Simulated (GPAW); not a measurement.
# Si (P6/mmm) in GPAW: further runs

The runs below take Si through relaxation of cell and atoms, single point, with revPBE, BLYP, PBE.

All numbers are computed with GPAW 26.7.0; they aren't measurements. Logs are shortened: lines on timing, memory, paths and dates and some standing lists are left out, and cuts for length are marked. The log counts tension as positive stress, the text compression.

## (1) Starting point

It takes space group P6/mmm (No. 191, hexagonal). The conventional cell has a = 2.621 Å, b = 2.621 Å, c = 2.466 Å, α = 90.00°, β = 90.00°, γ = 120.00°. Si (site symmetry 6/mmm) is surrounded by 8 Si at 2.47 to 2.62 Å.

This isn't the form of Si at room conditions, which is diamond.

## (2) Relaxation of cell and atoms, revPBE

The input, run.py:

```python
from ase.filters import FrechetCellFilter
from ase.io import read, write
from ase.optimize import LBFGS
from gpaw import GPAW, PW

atoms = read('Si.xyz')

calc = GPAW(mode=PW(600),
            xc='revPBE',
            kpts={'size': (12, 12, 11), 'gamma': True},
            occupations={'name': 'fermi-dirac', 'width': 0.05},
            nbands=8,
            convergence={'density': 1e-05, 'forces': 0.0001},
            maxiter=150,
            txt='gpaw.txt')
atoms.calc = calc
opt = LBFGS(FrechetCellFilter(atoms), trajectory='relax.traj', logfile='-')
done = opt.run(fmax=0.01, steps=100)
calc.write('gs.gpw')
write('result.traj', atoms)
print('Converged:', done)
print('Cell:', atoms.cell.cellpar().round(4))
print('Volume:', round(atoms.get_volume(), 4))
print(atoms.get_scaled_positions().round(5))
```

The input, Si.xyz:

```xyz
1
Lattice="2.6205428149 0.0000000000 0.0000000000 -1.3102714075 2.2694566494 0.0000000000 0.0000000000 0.0000000000 2.4663543900" Properties=species:S:1:pos:R:3 pbc="T T T"
Si     0.0000000000      0.0000000000      0.0000000000
```

Potentials or basis: the program's PAW data sets (release 1.2.1) made for this functional, pw.

The run is started by

```bash
$ OMP_NUM_THREADS=1 python run.py
```

gpaw.txt:

```text
__  _  _
 | _ |_)|_||  |
 |__||  | ||/\| - 26.7.0

Input parameters:
  mode=PW(ecut=600.0),
  convergence={'density': 1e-05, 'forces': 0.0001},
  kpts=MonkhorstPack(size=(12, 12, 11), gamma=True),
  maxiter=150,
  nbands=8,
  occupations=Occupations(name='fermi-dirac', width=0.05),
  xc=XC(name='revPBE')

Diagonalizing LCAO Hamiltonian
Converting LCAO to pw mode

       Si

Atoms  # Å, Bohr magnetons
|   | symbol |        x |        y |        z |    initial magnetic moments |
|---|--------|----------|----------|----------|-----------------------------|
| 0 |     Si | 0.000000 | 0.000000 | 0.000000 | ( 0.0000,  0.0000,  0.0000) |

Unit cell  # Å
| periodic |         x |        y |        z |  lengths |     angles |
|----------|-----------|----------|----------|----------|------------|
|      yes |  2.620543 | 0.000000 | 0.000000 | 2.620543 |  90.000000 |
|      yes | -1.310271 | 2.269457 | 0.000000 | 2.620543 |  90.000000 |
|      yes |  0.000000 | 0.000000 | 2.466354 | 2.466354 | 120.000000 |

Number of symmetries: 24
Symmetry operations  # r_c * U_cc + t_c -> r_c
|    | kind |            matrix            |
|----|------|------------------------------|
|  0 |  σ   |  1, 1, 0,  0,-1, 0,  0, 0, 1 |
|  1 |  C2  |  1, 1, 0,  0,-1, 0,  0, 0,-1 |
|  2 |  C6  |  1, 1, 0, -1, 0, 0,  0, 0, 1 |
|  3 |  S6  |  1, 1, 0, -1, 0, 0,  0, 0,-1 |
|  4 |  E   |  1, 0, 0,  0, 1, 0,  0, 0, 1 |
|  5 |  σ   |  1, 0, 0,  0, 1, 0,  0, 0,-1 |
|  6 |  σ   |  1, 0, 0, -1,-1, 0,  0, 0, 1 |
|  7 |  C2  |  1, 0, 0, -1,-1, 0,  0, 0,-1 |
|  8 |  σ   |  0, 1, 0,  1, 0, 0,  0, 0, 1 |
[... 124 lines left out ...]
SCF iterations
|iter     | |      energy | eigst |  dens |force |
|---------|-|-------------|-------|-------|------|
|iter:   1| |   -4.785277 | -0.11 |       |      |
|iter:   2| |   -4.788370 | -3.16 | -1.14 |      |
|iter:   3| |   -4.806184 | -3.26 | -1.16 |      |
|iter:   4| |   -4.808298 | -4.04 | -1.64 |      |
|iter:   5| |   -4.808289 | -6.38 | -2.77 |      |
|iter:   6| |   -4.808289c| -8.73c| -3.72 |      |
|iter:   7| |   -4.808289c| -8.62c| -4.16 |      |
|iter:   8| |   -4.808289c| -9.39c| -5.26c|      |
|iter:   9| |   -4.808289c| -9.82c| -5.71c|-25.26c|

Converged in 9 steps
Energy contributions relative to reference atoms: (reference = -7888.829303)

Energy contributions:
  Kinetic:           5.820228
  Coulomb:          -4.121179
  Zero:             -0.019385
  External:          0.000000
  Xc:               -6.486398
  Entropy:          -0.003111
  Spinorbit:         0.000000
  ----------------------------
  Free energy:      -4.809845
  Extrapolated:     -4.808289

dipole moment: (-2.851541, -4.939015, -5.367523)  # |e|*Ang

Fermi level: 9.037
Eigenvalues  # (at kpt = [-0.000, -0.000, 0.000])
| band index |      eig [eV] | occ [0-2] |
|------------|---------------|-----------|
|          0 |        -5.090 |     2.000 |
|          1 |        16.562 |     0.000 |
|          2 |        17.116 |     0.000 |
|          3 |        19.515 |     0.000 |
|          4 |        19.515 |     0.000 |
|          5 |        21.359 |     0.000 |
|          6 |        21.359 |     0.000 |
|          7 |        26.850 |     0.000 |

No gap
No difference between direct/indirect transitions

Stress tensor  # eV/Ang^3
|         x |         y |         z |
|-----------|-----------|-----------|
| -0.020170 | -0.000000 |  0.000000 |
| -0.000000 | -0.020170 |  0.000000 |
|  0.000000 |  0.000000 | -0.047987 |

Forces  # eV/Ang
|       x |        y |       z |
|---------|----------|---------|
| 0.00000 | -0.00000 | 0.00000 |  # Si   0

Interpolating wave functions to new cell

       Si

Atoms  # Å, Bohr magnetons
|   | symbol |         x |         y |        z |    initial magnetic moments |
|---|--------|-----------|-----------|----------|-----------------------------|
| 0 |     Si | -0.000000 | -0.000000 | 0.000000 | ( 0.0000,  0.0000,  0.0000) |
[... 175 lines left out ...]
Fermi level: 8.800
Eigenvalues  # (at kpt = [-0.000, -0.000, 0.000])
| band index |      eig [eV] | occ [0-2] |
|------------|---------------|-----------|
|          0 |        -5.154 |     2.000 |
|          1 |        16.261 |     0.000 |
|          2 |        16.580 |     0.000 |
|          3 |        19.198 |     0.000 |
|          4 |        19.198 |     0.000 |
|          5 |        21.119 |     0.000 |
|          6 |        21.119 |     0.000 |
|          7 |        26.578 |     0.000 |

No gap
No difference between direct/indirect transitions

Stress tensor  # eV/Ang^3
|         x |         y |         z |
|-----------|-----------|-----------|
| -0.010574 | -0.000000 |  0.000000 |
| -0.000000 | -0.010574 |  0.000000 |
|  0.000000 |  0.000000 | -0.023404 |

Forces  # eV/Ang
|        x |        y |       z |
|----------|----------|---------|
| -0.00000 | -0.00000 | 0.00000 |  # Si   0

Interpolating wave functions to new cell

       Si

Atoms  # Å, Bohr magnetons
|   | symbol |         x |         y |        z |    initial magnetic moments |
|---|--------|-----------|-----------|----------|-----------------------------|
| 0 |     Si | -0.000000 | -0.000000 | 0.000000 | ( 0.0000,  0.0000,  0.0000) |
[... 191 lines left out ...]
Stress tensor  # eV/Ang^3
|         x |         y |        z |
|-----------|-----------|----------|
| -0.001548 | -0.000000 | 0.000000 |
| -0.000000 | -0.001548 | 0.000000 |
|  0.000000 |  0.000000 | 0.000171 |

Forces  # eV/Ang
|       x |       y |       z |
|---------|---------|---------|
| 0.00000 | 0.00000 | 0.00000 |  # Si   0

Interpolating wave functions to new cell

       Si

Atoms  # Å, Bohr magnetons
|   | symbol |         x |         y |        z |    initial magnetic moments |
|---|--------|-----------|-----------|----------|-----------------------------|
| 0 |     Si | -0.000000 | -0.000000 | 0.000000 | ( 0.0000,  0.0000,  0.0000) |
[... 137 lines left out ...]
convergence criteria:
- Maximum integral of absolute [dens]ity change: 1e-05 electrons / valence electron
- Maximum change in the atomic [forces] across last 2 cycles: 0.0001 eV/Ang OR
Maximum error relative to the maximum force is below inf
- Maximum [total energy] change in last 3 cyles: 0.0005 eV / valence electron
- Maximum integral of absolute [eigenst]ate change: 4e-08 eV^2 / valence electron
maximum number of iterations: 150

SCF iterations
|iter     | |      energy | eigst |  dens |force |
|---------|-|-------------|-------|-------|------|
|iter:   1| |   -4.818434 | -4.93 |       |      |
|iter:   2| |   -4.818434 | -7.89c| -3.20 |      |
|iter:   3| |   -4.818431c| -7.17 | -3.22 |      |
|iter:   4| |   -4.818431c| -8.06c| -3.86 |      |
|iter:   5| |   -4.818431c| -8.40c| -4.79 |      |
|iter:   6| |   -4.818431c| -9.26c| -5.45c|      |
|iter:   7| |   -4.818431c|-10.12c| -5.96c| -infc|

Converged in 7 steps
Energy contributions relative to reference atoms: (reference = -7888.829303)

Energy contributions:
  Kinetic:           4.183866
  Coulomb:          -2.911352
  Zero:             -0.016900
  External:          0.000000
  Xc:               -6.072816
  Entropy:          -0.002460
  Spinorbit:         0.000000
  ----------------------------
  Free energy:      -4.819661
  Extrapolated:     -4.818431
[... 19 lines left out ...]
Stress tensor  # eV/Ang^3
|         x |         y |        z |
|-----------|-----------|----------|
| -0.000663 | -0.000000 | 0.000000 |
| -0.000000 | -0.000663 | 0.000000 |
|  0.000000 |  0.000000 | 0.000560 |

Forces  # eV/Ang
|       x |       y |       z |
|---------|---------|---------|
| 0.00000 | 0.00000 | 0.00000 |  # Si   0

Interpolating wave functions to new cell

       Si

Atoms  # Å, Bohr magnetons
|   | symbol |         x |         y |        z |    initial magnetic moments |
|---|--------|-----------|-----------|----------|-----------------------------|
| 0 |     Si | -0.000000 | -0.000000 | 0.000000 | ( 0.0000,  0.0000,  0.0000) |
[... 137 lines left out ...]
convergence criteria:
- Maximum integral of absolute [dens]ity change: 1e-05 electrons / valence electron
- Maximum change in the atomic [forces] across last 2 cycles: 0.0001 eV/Ang OR
Maximum error relative to the maximum force is below inf
- Maximum [total energy] change in last 3 cyles: 0.0005 eV / valence electron
- Maximum integral of absolute [eigenst]ate change: 4e-08 eV^2 / valence electron
maximum number of iterations: 150

SCF iterations
|iter     | |      energy | eigst |  dens |force |
|---------|-|-------------|-------|-------|------|
|iter:   1| |   -4.818430 | -4.93 |       |      |
|iter:   2| |   -4.818430 | -7.60c| -3.27 |      |
|iter:   3| |   -4.818428c| -7.32 | -3.30 |      |
|iter:   4| |   -4.818428c| -8.27c| -4.00 |      |
|iter:   5| |   -4.818428c| -8.50c| -4.81 |      |
|iter:   6| |   -4.818428c| -9.61c| -5.71c|      |
|iter:   7| |   -4.818428c|-10.53c| -6.21c|-26.00c|

Converged in 7 steps
Energy contributions relative to reference atoms: (reference = -7888.829303)

Energy contributions:
  Kinetic:           4.167013
  Coulomb:          -2.899426
  Zero:             -0.016867
  External:          0.000000
  Xc:               -6.067910
  Entropy:          -0.002475
  Spinorbit:         0.000000
  ----------------------------
  Free energy:      -4.819665
  Extrapolated:     -4.818428
[... 19 lines left out ...]
Stress tensor  # eV/Ang^3
|         x |         y |        z |
|-----------|-----------|----------|
| -0.000051 | -0.000000 | 0.000000 |
| -0.000000 | -0.000051 | 0.000000 |
|  0.000000 |  0.000000 | 0.000235 |

Forces  # eV/Ang
|        x |       y |       z |
|----------|---------|---------|
| -0.00000 | 0.00000 | 0.00000 |  # Si   0

# Writing to gs.gpw (mode='')
```

Wall time 24 s (1 thread of Arm Neoverse V2, shared host); peak memory 0.16 GiB.

Results:

* Free energy: -4.8197 eV
* Relaxed volume: 15.26 Å³/atom
* Relaxed cell: a = 2.646 Å, b = 2.646 Å, c = 2.517 Å, α = 90.00°, β = 90.00°, γ = 120.00°
* Space group after relaxing (to 0.05 Å): P6/mmm (No. 191)
* Energy gained by relaxing: 10.1 meV/atom
* Ionic steps: 5
* Pressure after relaxing: 0.0 GPa
* Band gap on the k mesh: none (metal or under the smearing width)

Step by step:
| step | energy change (eV) | largest force (eV/Å) | pressure (GPa) | volume (Å³) |
| --- | --- | --- | --- | --- |
| 1 | 0.0000 | 0.0000 | 4.72 | 14.67 |
| 2 | -0.0074 | 0.0000 | 2.38 | 14.94 |
| 3 | -0.0101 | 0.0000 | 0.16 | 15.23 |
| 4 | -0.0101 | 0.0000 | 0.04 | 15.25 |
| 5 | -0.0101 | 0.0000 | -0.01 | 15.26 |

Final structure:
```
Si
1.0
     2.64574    0.00000    0.00000
    -1.32287    2.29127    0.00000
     0.00000    0.00000    2.51681
Si
1
Direct
  0.00000 0.00000 0.00000
```

Caveat: the real-space grid changes only in steps as the cell moves.

## (3) Relaxation of cell and atoms, BLYP

The input, run.py:

```python
from ase.filters import FrechetCellFilter
from ase.io import read, write
from ase.optimize import FIRE
from gpaw import GPAW, PW, setup_paths

setup_paths.insert(0, '.')

atoms = read('Si.xyz')

calc = GPAW(mode=PW(600),
            xc='BLYP',
            kpts={'size': (12, 12, 11), 'gamma': True},
            occupations={'name': 'fermi-dirac', 'width': 0.05},
            nbands=8,
            convergence={'density': 1e-05, 'forces': 0.0001},
            eigensolver='davidson',
            maxiter=150,
            txt='gpaw.txt')
atoms.calc = calc
opt = FIRE(FrechetCellFilter(atoms), trajectory='relax.traj', logfile='-')
done = opt.run(fmax=0.01, steps=100)
calc.write('gs.gpw')
write('result.traj', atoms)
print('Converged:', done)
print('Cell:', atoms.cell.cellpar().round(4))
print('Volume:', round(atoms.get_volume(), 4))
print(atoms.get_scaled_positions().round(5))
```

Si.xyz is that of step 2.

Potentials or basis: PAW data sets generated in the run's folder for this functional, pw.

The run is started by

```bash
$ gpaw-setup -f BLYP Si
$ OMP_NUM_THREADS=1 python run.py
```

Run time: 87 s. Hardware: 1 thread of Arm Neoverse V2, shared host; peak memory 0.19 GiB.

Results (log left out):

```yaml
Free_energy: -4.0063 eV
Relaxed_volume: 16.35 Å³/atom
Relaxed_cell: a = 2.715 Å, b = 2.715 Å, c = 2.561 Å, α = 90.00°, β = 90.00°, γ = 120.00°
Space_group_after_relaxing_to_0.05_Å: P6/mmm (No. 191)
Energy_gained_by_relaxing: 49.8 meV/atom
Ionic_steps: 22
Pressure_after_relaxing: 0.0 GPa
Band_gap_on_the_k_mesh: none (metal or under the smearing width)
```

The path:
```
step  energy change (eV)  largest force (eV/Å)  pressure (GPa)  volume (Å³)
   1              0.0000                0.0000           10.68        14.67
   2             -0.0247                0.0000            7.18        15.10
   3             -0.0468                0.0000            2.27        15.87
   4             -0.0471                0.0000           -1.74        16.79
   5             -0.0473                0.0000           -1.65        16.77
   6             -0.0478                0.0000           -1.49        16.73
   7             -0.0484                0.0000           -1.26        16.66
   8             -0.0490                0.0000           -0.96        16.58
   9             -0.0495                0.0000           -0.59        16.49
  10             -0.0497                0.0000           -0.18        16.39
  11             -0.0497                0.0000            0.27        16.29
  12             -0.0497                0.0000            0.26        16.29
  13             -0.0497                0.0000            0.26        16.29
  14             -0.0497                0.0000            0.25        16.30
  15             -0.0497                0.0000            0.23        16.30
  16             -0.0497                0.0000            0.21        16.30
  17             -0.0498                0.0000            0.19        16.31
  18             -0.0498                0.0000            0.17        16.31
  19             -0.0498                0.0000            0.14        16.32
  20             -0.0498                0.0000            0.10        16.33
  21             -0.0498                0.0000            0.06        16.34
  22             -0.0498                0.0000            0.02        16.35
```

Final structure:
```xyz
1
Lattice="2.7150 0.0000 0.0000 -1.3575 2.3512 0.0000 0.0000 0.0000 2.5605" Properties=species:S:1:pos:R:3 pbc="T T T"
Si    0.0000    0.0000    0.0000
```

Levels at points of the mesh, in eV from the Fermi level:
```csv
k point,band 1,band 2,band 3,band 4
"(0.00, 0.00, 0.00)",-13.14,7.21,7.37,9.13
"(0.50, 0.50, 0.00)",-7.41,-5.99,4.66,6.52
```

Caveat: the real-space grid changes only in steps as the cell moves.

## (4) Single point, PBE

The input, run.py:

```python
from ase.dft.bandgap import bandgap
from ase.io import read, write
from ase.units import Bohr, GPa
from gpaw import GPAW, PW
from gpaw.elf import elf_from_dft_calculation

atoms = read('Si.xyz')

calc = GPAW(mode=PW(600),
            xc='PBE',
            kpts={'size': (12, 12, 11), 'gamma': True},
            occupations={'name': 'methfessel-paxton', 'order': 0, 'width': 0.012},
            nbands=8,
            convergence={'density': 1e-05, 'energy': 1e-05},
            maxiter=150,
            txt='gpaw.txt')
atoms.calc = calc
energy = atoms.get_potential_energy()
forces = atoms.get_forces()
stress = atoms.get_stress()
calc.write('gs.gpw')
write('result.traj', atoms)
print(f'Energy: {energy:.6f} eV')
print('Forces (eV/A):')
print(forces.round(4))
print('Stress (GPa):', (stress / GPa).round(3))
print('Fermi level:', round(calc.get_fermi_level(), 4), 'eV')
print(f'Gap: {bandgap(calc)[0]:.4f} eV, direct: {bandgap(calc, direct=True)[0]:.4f} eV')

# fields on the real-space grid
write('density.cube', atoms, data=calc.get_pseudo_density() * Bohr**3)
write('potential.cube', atoms, data=calc.get_electrostatic_potential())
write('elf.cube', atoms, data=elf_from_dft_calculation(calc).data)
```

Si.xyz is that of step 3.

Potentials or basis: GPAW PAW data sets (gpaw-data 1.2.1), pw.

The run is started by

```bash
$ OMP_NUM_THREADS=1 python run.py
```

Wall time 6.2 s (1 thread of Arm Neoverse V2, shared host); peak memory 0.13 GiB.

It converged, with:

```yaml
Free_energy: -5.0940 eV
Pressure: 3.6 GPa
Band_gap_on_the_k_mesh: none (metal or under the smearing width)
```

Stress tensor (GPa, compression positive):
```
1.78 0.00 0.00
0.00 1.78 0.00
0.00 0.00 7.09
```

Levels at points of the mesh, in eV from the Fermi level:
| k point | band 1 | band 2 | band 3 | band 4 |
| --- | --- | --- | --- | --- |
| (0.00, 0.00, 0.00) | -14.11 | 7.55 | 8.07 | 10.43 |
| (0.50, 0.50, 0.00) | -7.59 | -6.78 | 5.22 | 6.55 |

(Continued in part 2 of 2.)
